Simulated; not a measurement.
# InSb: one input, then a changed one

The cell comes from COD entry 1540804, which wasn't checked; take it as a given geometry. Its inner coordinates are ideal values, not refined ones. The listed cell was then made from it by scaling, straining or moving an atom.

First run: DFT, PBE, PAW with the program's default frozen-core files, scalar-relativistic.

Command: `dft run input.yaml --threads 1 --pin off --max-ram 2048MiB --backend cpu --events-out ev --progress --plain --runs-dir out` The run took 24 s on 1 thread of Arm Neoverse V1, with other jobs on the host, peak memory 0.53 GiB.

```yaml
crystal:
  lattice:
    - [2.9411419102, 0.0, 0.0]
    - [0.0, 5.6606150227, 0.0]
    - [0.0, 0.0, 3.02001]
  atoms:
    - { symbol: In, position: [0.0, 0.0, 0.0] }
    - { symbol: Sb, position: [0.0, 0.5, 0.75] }
kpoints:
  mp_grid: { grid: [14, 7, 13] }
scf:
  occupations: { method: fermi_dirac, width: 0.08 }
hamiltonian:
  xc: pbe
  pseudopotentials: { kind: paw }
output:
  forces: true
  stress: true
  eigenvalues: true
  efg: { contact_densities: true }
```

Result: converged; pressure 9.77 GPa; largest force 0.167 eV/Å; no gap on the k mesh; 7 SCF iterations.

No spin–orbit coupling, which matters for the heavy atoms here.

The input is then changed:

```diff
@@ -19,3 +19,5 @@
   eigenvalues: true
   efg: { contact_densities: true }
+basis:
+  ecutwfc: "40.4 Ry"
```

(1) Predict the outcome of the changed run.

## Answers

(1) It converged; energy at zero smearing -1.4 meV/atom from the first run; pressure 9.77 GPa; largest force 0.166 eV/Å; no gap on the k mesh; 7 SCF iterations.
